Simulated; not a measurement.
# InBi (P4/nmm): notebook

The runs below take InBi through single point, equation of state, with RPBE.

All numbers are computed with an electronic-structure code; they aren't measurements. Logs are shortened: lines on timing, memory, paths and dates and some standing lists are left out, and cuts for length are marked.

### Step 1. The structure

Symmetry: P4/nmm, No. 129, tetragonal system. The conventional cell has a = 4.959 Å, b = 4.959 Å, c = 4.840 Å, α = 90.00°, β = 90.00°, γ = 90.00°. Bi (site symmetry 4mm) is surrounded by 4 In at 3.12 Å. Around In (site symmetry -4m2) lie 4 Bi at 3.12 Å and 4 In at 3.51 Å.

### Step 2. Single point, RPBE, 27.97 Å³/atom (volume scaled by 0.94)

File input.yaml:

```yaml
crystal:
  lattice:
    - [4.8576695545, 0.0, 0.0]
    - [0.0, 4.8576695545, 0.0]
    - [0.0, 0.0, 4.7408049317]
  atoms:
    - { symbol: Bi, position: [0.5, 0.0, 0.6082] }
    - { symbol: Bi, position: [0.0, 0.5, 0.3918] }
    - { symbol: In, position: [0.5, 0.5, 0.0] }
    - { symbol: In, position: [0.0, 0.0, 0.0] }
hamiltonian:
  xc: rpbe
  pseudopotentials: { kind: paw }
kpoints:
  mp_grid: { grid: [6, 6, 6] }
scf:
  occupations: { method: fermi_dirac, width: 0.05 }
output:
  forces: true
  stress: true
  eigenvalues: true
```

Potentials or basis: built-in PAW.

Started as:

```console
$ dft run input.yaml --threads 2 --pin off --max-ram 5120MiB --backend cpu --events-out ev --progress --plain --runs-dir out
```

Output:

```text
Warning: RAYON_NUM_THREADS=2 ignored (pool sized by the plan → 2); use --threads N
Engine: dft, x86_64-unknown-linux-gnu
Pseudopotentials: kind: paw
Pseudopotential: Bi, paw, valence charge 15, recommended cutoff 420 eV (normal), Bi.paw
Pseudopotential: In, paw, valence charge 13, recommended cutoff 420 eV (normal), In.paw
Functional definition: RPBE
  parameter kappa = 0.804
  parameter beta = 0.06672455060314922
  exchange = rpbe_x(kappa = kappa, mu = beta*pi^2/3)
  correlation = pbe_c(beta = beta)
Crystal: 4 atoms, lattice volume = 111.869 Å³
Basis set: ecut = 420 eV, 2155 PW (Γ), exchange–correlation on 72×72×64 points (8 copies of the dense FFT grid, shifted against one another)
Bands: 34, of which v1, the nominal top of the filled ones, is band 28 counted from 1 (27 counted from 0)
Symmetry: 16 space group operations
Space group: P4/nmm (ITA 129), of the structure as read, at distance tolerance 4.8e-5 Å
k-points: 40 of 216
Non-local potential: Bi, projectors of the file, l = 0: 2, l = 1: 2, l = 2: 2, l = 3: 2
Non-local potential: In, projectors of the file, l = 0: 2, l = 1: 2, l = 2: 2, l = 3: 2
PAW form: soft (Blöchl's): semilocal exchange-correlation on the pseudo side does not see the compensation charge
PAW frozen core: Bi, regenerated for the run's functional, and the local potential with it (the file was generated under x = pbe(κ = 0.804, μ = 0.2195149727645171), c = pbe(β = 0.06672455060314922))
PAW frozen core: In, regenerated for the run's functional, and the local potential with it (the file was generated under x = pbe(κ = 0.804, μ = 0.2195149727645171), c = pbe(β = 0.06672455060314922))
PAW one-centre angular grid: Bi, 590 points (default); XC on 64 Gauss nodes
PAW one-centre angular grid: In, 590 points (default); XC on 64 Gauss nodes
Initial density: superposition of atomic densities (neutral atoms: chi_scale 0, normalization atom), corrected by the library's trained network
Initial wavefunctions: pseudopotential atomic-orbital guess
Functional: x = rpbe, c = pbe(β = 0.06672455060314922)
SCF iter   1: F=—  HF=-36036.492574 eV  |F-HF|=—  |Δ(HF+E_count)|=         —  Δρ=3.28e-3  dr2=1.41e-2  ethr=1.77e-3  ⟨swp⟩=7.4  Hψ=6357  notcnv=0
preconditioner: auto → Kerker (q_TF=auto, 2.431 Å⁻¹)  [metal: Δε(μ)=0.095 eV  Ē_g=17.755 eV  σ=0.050 eV  W_gap=0.40  n_scr=26 (ndim 8)  ℏωp=26.3 eV  f_vac=0.000  D(μ)=0.77/eV (n_scr^D=0)]
SCF iter   2: F=—  HF=-36036.489610 eV  |F-HF|=—  |Δ(HF+E_count)|=   2.96e-3  Δρ=1.61e-3  dr2=4.59e-3  ethr=2.52e-5  ⟨swp⟩=2.5  Hψ=2825  notcnv=0  defer=1
SCF iter   3: F=—  HF=-36036.488693 eV  |F-HF|=—  |Δ(HF+E_count)|=   9.17e-4  Δρ=3.94e-4  dr2=4.32e-4  ethr=8.19e-6  ⟨swp⟩=2.2  Hψ=1631  notcnv=0  defer=1
SCF iter   4: F=—  HF=-36036.488608 eV  |F-HF|=—  |Δ(HF+E_count)|=   8.50e-5  Δρ=8.21e-5  dr2=6.58e-6  ethr=7.71e-7  ⟨swp⟩=2.0  Hψ=1620  notcnv=0  defer=1
SCF iter   5: F=—  HF=-36036.488615 eV  |F-HF|=—  |Δ(HF+E_count)|=   7.49e-6  Δρ=2.38e-5  dr2=8.85e-7  ethr=1.18e-8  ⟨swp⟩=2.9  Hψ=2391  notcnv=0  defer=1
SCF iter   6: F=—  HF=-36036.488616 eV  |F-HF|=—  |Δ(HF+E_count)|=   4.19e-7  Δρ=9.22e-6  dr2=1.70e-7  ethr=1.58e-9  ⟨swp⟩=2.0  Hψ=2037  notcnv=0  defer=1
SCF iter   7: F=-36036.488616 eV  HF=-36036.488616 eV  |F-HF|=1.72e-9  |Δ(HF+E_count)|=   2.62e-8  Δρ=2.69e-6  dr2=1.00e-8  ethr=1.79e-10  ⟨swp⟩=7.6  Hψ=5492  notcnv=0
SCF 1 converged in 7 iterations: F = -36036.488616 eV  dr2 = 1.00e-8
SCF converged after 7 iterations
Free energy (F): -36036.488616 eV
Harris-Foulkes:  -36036.488616 eV  (|F-HF|=1.72e-9)
Internal energy: -36036.482276 eV  (E = F + TS)
E sigma→0 (E₀):  -36036.485446 eV
Entropy (-TS):   -0.006340 eV (-1.585 meV/atom)
Fermi energy:    11.351926 eV
--- Per-component energies (eV) ---
  E_band       = -188.556505
  E_kinetic    = 1091.329883
  E_local      = -4989.524137  (includes V_loc(G=0)·N_el)
  E_nonlocal   = 1850.903058
  E_hartree    = 1759.563769
  E_xc         = -737.156888
  E_vxc        = -489.247950  (∫ρ·V_xc dr)
  E_paw        = -29679.501815  (= ΣΔE_a)
  E_vpaw       = -1171.144313  (= ΣTr[D̂ρ^β])
  E_aug_tail   = -0.000775  (compensation charges beyond the density's cutoff)
  E_ewald      = -5332.345866
  E_core_change = 0.250496  (= ΣΔE_core)
  E_smearing   = -0.006340  (= −TS)
  E_closure    = -0.000000  (closes the sum)
  Σ components = -36036.488616   (vs F -36036.488616, Δ=0.00e0)
--- Forces (eV/Å), atoms counted from 1 ---
  atom   1  Bi     0.00000000     0.00000000    -0.41243047
  atom   2  Bi     0.00000000     0.00000000     0.41243047
  atom   3  In     0.00000000     0.00000000    -0.00000000
  atom   4  In     0.00000000     0.00000000     0.00000000
  max |Σ_I F_I| component: 0.00e0 eV/Å
--- Stress (GPa, compression-positive) ---
        7.292343       0.000000       0.000000
        0.000000       7.292343       0.000000
        0.000000       0.000000       7.498633
  P = ⅓ Tr σ = 7.3611 GPa (73.611 kbar)
--- Band table (eV; the first three rows and the last of 40) ---
  k-point 0: bands = ["-11.4003", "-11.3797", "-11.3309", "-11.3309", "-11.3306", "-11.3306", "-11.3263", "-11.3118", "-11.3055", "-11.2573", "-3.3877", "-3.3764", "-3.2717", "-3.2451", "-3.2451", "-3.1587", "-3.1587", "-3.1232", "-3.1108", "-2.9976", "-1.1603", "1.8499", "6.9105", "7.7555", "7.7555", "8.7248", "9.1664", "12.2603", "12.5124", "12.5124", "14.7232", "14.7232", "15.0025", "15.2612"]
  k-point 1: bands = ["-11.3998", "-11.3791", "-11.3315", "-11.3315", "-11.3303", "-11.3303", "-11.3248", "-11.3121", "-11.3039", "-11.2576", "-3.3869", "-3.3766", "-3.2675", "-3.2512", "-3.2512", "-3.1609", "-3.1609", "-3.1200", "-3.1109", "-2.9976", "-1.0178", "1.7010", "6.1163", "7.9781", "7.9781", "8.8346", "10.3484", "11.7091", "12.1327", "12.1327", "14.0325", "14.4356", "14.4356", "16.0077"]
  k-point 2: bands = ["-11.3989", "-11.3779", "-11.3321", "-11.3321", "-11.3301", "-11.3301", "-11.3218", "-11.3125", "-11.3007", "-11.2583", "-3.3844", "-3.3770", "-3.2632", "-3.2632", "-3.2601", "-3.1652", "-3.1652", "-3.1134", "-3.1112", "-2.9975", "-0.6423", "1.2748", "5.3150", "8.6167", "8.6167", "9.1053", "10.5746", "11.0116", "11.0116", "12.7795", "12.7966", "14.6969", "14.6969", "16.5836"]
  k-point 39: bands = ["-11.3511", "-11.3511", "-11.3392", "-11.3392", "-11.3367", "-11.3367", "-11.3304", "-11.3304", "-11.2877", "-11.2877", "-3.3738", "-3.3738", "-3.2937", "-3.2937", "-3.1918", "-3.1918", "-3.1472", "-3.1472", "-3.0857", "-3.0857", "1.0098", "1.0098", "6.3823", "6.3823", "6.9235", "6.9235", "7.4036", "7.4036", "16.0181", "16.0181", "17.5485", "17.5485", "18.6148", "18.6148"]
```

Wall time 2.2 s (2 threads of INTEL XEON PLATINUM 8581C at 2.30GHz (Emerald Rapids), shared host); peak memory 0.51 GiB.

What came out:

| Quantity | Value |
| --- | --- |
| Free energy | -36036.4886 eV |
| Pressure | 7.4 GPa |
| Largest force | 0.412 eV/Å |
| Band gap on the k mesh | none (metal or under the smearing width) |

Caveat: spin-orbit coupling is left out, which moves the levels of the heavy elements; the PAW data sets come from PBE, with cores solved anew for the run's functional, which leaves a small shift of forces and pressure.

### Step 3. Single point, RPBE, 28.56 Å³/atom (volume scaled by 0.96)

Changes to input.yaml since step 2:

```diff
@@ -2,5 +2,5 @@
   lattice:
-    - [4.8576695545, 0.0, 0.0]
-    - [0.0, 4.8576695545, 0.0]
-    - [0.0, 0.0, 4.7408049317]
+    - [4.8918796222, 0.0, 0.0]
+    - [0.0, 4.8918796222, 0.0]
+    - [0.0, 0.0, 4.774191982]
   atoms:
```

Potentials or basis: built-in PAW.

Started as:

```console
$ dft run input.yaml --threads 2 --pin off --max-ram 5120MiB --backend cpu --events-out ev --progress --plain --runs-dir out
```

It took 2.2 s on 2 threads of INTEL XEON PLATINUM 8581C at 2.30GHz (Emerald Rapids), shared host; peak memory 0.51 GiB.

The run converged. Its results:

```yaml
Free_energy: -36036.5871 eV
Pressure: 5.9 GPa
Largest_force: 0.331 eV/Å
Band_gap_on_the_k_mesh: none (metal or under the smearing width)
```

Caveat: spin-orbit coupling is left out, which moves the levels of the heavy elements; the PAW data sets come from PBE, with cores solved anew for the run's functional, which leaves a small shift of forces and pressure.

### Step 4. Single point, RPBE, 29.16 Å³/atom (volume scaled by 0.98)

Changes to input.yaml since step 3:

```diff
@@ -2,5 +2,5 @@
   lattice:
-    - [4.8918796222, 0.0, 0.0]
-    - [0.0, 4.8918796222, 0.0]
-    - [0.0, 0.0, 4.774191982]
+    - [4.9256177891, 0.0, 0.0]
+    - [0.0, 4.9256177891, 0.0]
+    - [0.0, 0.0, 4.8071184844]
   atoms:
```

Started as:

```console
$ dft run input.yaml --threads 2 --pin off --max-ram 5120MiB --backend cpu --events-out ev --progress --plain --runs-dir out
```

Run time: 2.4 s. Hardware: 2 threads of INTEL XEON PLATINUM 8581C at 2.30GHz (Emerald Rapids), shared host; peak memory 0.52 GiB.

The run converged. Its results:

```yaml
Free_energy: -36036.6655 eV
Pressure: 4.6 GPa
Largest_force: 0.256 eV/Å
Band_gap_on_the_k_mesh: none (metal or under the smearing width)
```

Caveat: spin-orbit coupling is left out, which moves the levels of the heavy elements; the PAW data sets come from PBE, with cores solved anew for the run's functional, which leaves a small shift of forces and pressure.

### Step 5. Single point, RPBE, 29.75 Å³/atom

Changes to input.yaml since step 4:

```diff
@@ -2,5 +2,5 @@
   lattice:
-    - [4.9256177891, 0.0, 0.0]
-    - [0.0, 4.9256177891, 0.0]
-    - [0.0, 0.0, 4.8071184844]
+    - [4.9589, 0.0, 0.0]
+    - [0.0, 4.9589, 0.0]
+    - [0.0, 0.0, 4.8396]
   atoms:
```

Started as:

```console
$ dft run input.yaml --threads 2 --pin off --max-ram 5120MiB --backend cpu --events-out ev --progress --plain --runs-dir out
```

It took 2.6 s on 2 threads of INTEL XEON PLATINUM 8581C at 2.30GHz (Emerald Rapids), shared host; peak memory 0.52 GiB.

It converged, with:

* Free energy: -36036.7258 eV
* Pressure: 3.5 GPa
* Largest force: 0.188 eV/Å
* Band gap on the k mesh: none (metal or under the smearing width)

Caveat: spin-orbit coupling is left out, which moves the levels of the heavy elements; the PAW data sets come from PBE, with cores solved anew for the run's functional, which leaves a small shift of forces and pressure.

### Step 6. Single point, RPBE, 30.35 Å³/atom (volume scaled by 1.02)

Changes to input.yaml since step 5:

```diff
@@ -2,5 +2,5 @@
   lattice:
-    - [4.9589, 0.0, 0.0]
-    - [0.0, 4.9589, 0.0]
-    - [0.0, 0.0, 4.8396]
+    - [4.9917413544, 0.0, 0.0]
+    - [0.0, 4.9917413544, 0.0]
+    - [0.0, 0.0, 4.8716512652]
   atoms:
```

Potentials or basis: built-in PAW.

Started as:

```console
$ dft run input.yaml --threads 2 --pin off --max-ram 5120MiB --backend cpu --events-out ev --progress --plain --runs-dir out
```

It took 2.4 s on 2 threads of INTEL XEON PLATINUM 8581C at 2.30GHz (Emerald Rapids), shared host; peak memory 0.53 GiB.

Results (log left out):

```
Free energy            : -36036.7699 eV
Pressure               : 2.5 GPa
Largest force          : 0.125 eV/Å
Band gap on the k mesh : none (metal or under the smearing width)
```

Caveat: spin-orbit coupling is left out, which moves the levels of the heavy elements; the PAW data sets come from PBE, with cores solved anew for the run's functional, which leaves a small shift of forces and pressure.

### Step 7. Single point, RPBE, 30.94 Å³/atom (volume scaled by 1.04)

Changes to input.yaml since step 6:

```diff
@@ -2,5 +2,5 @@
   lattice:
-    - [4.9917413544, 0.0, 0.0]
-    - [0.0, 4.9917413544, 0.0]
-    - [0.0, 0.0, 4.8716512652]
+    - [5.0241561676, 0.0, 0.0]
+    - [0.0, 5.0241561676, 0.0]
+    - [0.0, 0.0, 4.9032862507]
   atoms:
```

Started as:

```console
$ dft run input.yaml --threads 2 --pin off --max-ram 5120MiB --backend cpu --events-out ev --progress --plain --runs-dir out
```

It took 2.5 s on 2 threads of INTEL XEON PLATINUM 8581C at 2.30GHz (Emerald Rapids), shared host; peak memory 0.53 GiB.

The run converged. Its results:

```yaml
Free_energy: -36036.7997 eV
Pressure: 1.5 GPa
Largest_force: 0.067 eV/Å
Band_gap_on_the_k_mesh: none (metal or under the smearing width)
```

Caveat: spin-orbit coupling is left out, which moves the levels of the heavy elements; the PAW data sets come from PBE, with cores solved anew for the run's functional, which leaves a small shift of forces and pressure.

### Step 8. Single point, RPBE, 31.54 Å³/atom (volume scaled by 1.06)

Changes to input.yaml since step 7:

```diff
@@ -2,5 +2,5 @@
   lattice:
-    - [5.0241561676, 0.0, 0.0]
-    - [0.0, 5.0241561676, 0.0]
-    - [0.0, 0.0, 4.9032862507]
+    - [5.0561580251, 0.0, 0.0]
+    - [0.0, 5.0561580251, 0.0]
+    - [0.0, 0.0, 4.9345182154]
   atoms:
```

Started as:

```console
$ dft run input.yaml --threads 2 --pin off --max-ram 5120MiB --backend cpu --events-out ev --progress --plain --runs-dir out
```

Wall time 2.5 s (2 threads of INTEL XEON PLATINUM 8581C at 2.30GHz (Emerald Rapids), shared host); peak memory 0.54 GiB.

The run converged. Its results:

* Free energy: -36036.8164 eV
* Pressure: 0.7 GPa
* Largest force: 0.014 eV/Å
* Band gap on the k mesh: none (metal or under the smearing width)

Caveat: spin-orbit coupling is left out, which moves the levels of the heavy elements; the PAW data sets come from PBE, with cores solved anew for the run's functional, which leaves a small shift of forces and pressure.

### Step 9. Equation of state, RPBE

Potentials or basis: built-in PAW.

No new run: the results of the series are fitted here.

What came out:

| Item | Value |
| --- | --- |
| Equilibrium volume | 32.12 Å³/atom (rough: see the caveat) |
| Bulk modulus at fixed shape and positions | 38 GPa (rough) |

Energy against volume, from the lowest point:
```csv
volume (Å³/atom),energy (meV/atom)
27.967,81.96
28.562,57.33
29.157,37.75
29.752,22.67
30.347,11.63
30.942,4.19
31.537,0.00
```

Caveat: the potentials were made for another functional, which shifts forces and pressure; the minimum lies near or beyond the end of the volumes run; the cell was scaled at fixed shape and fractional positions, which overstates the stiffness of a crystal with free parameters, most of all of layers and chains; spin-orbit coupling is left out, which moves the levels of the heavy elements.
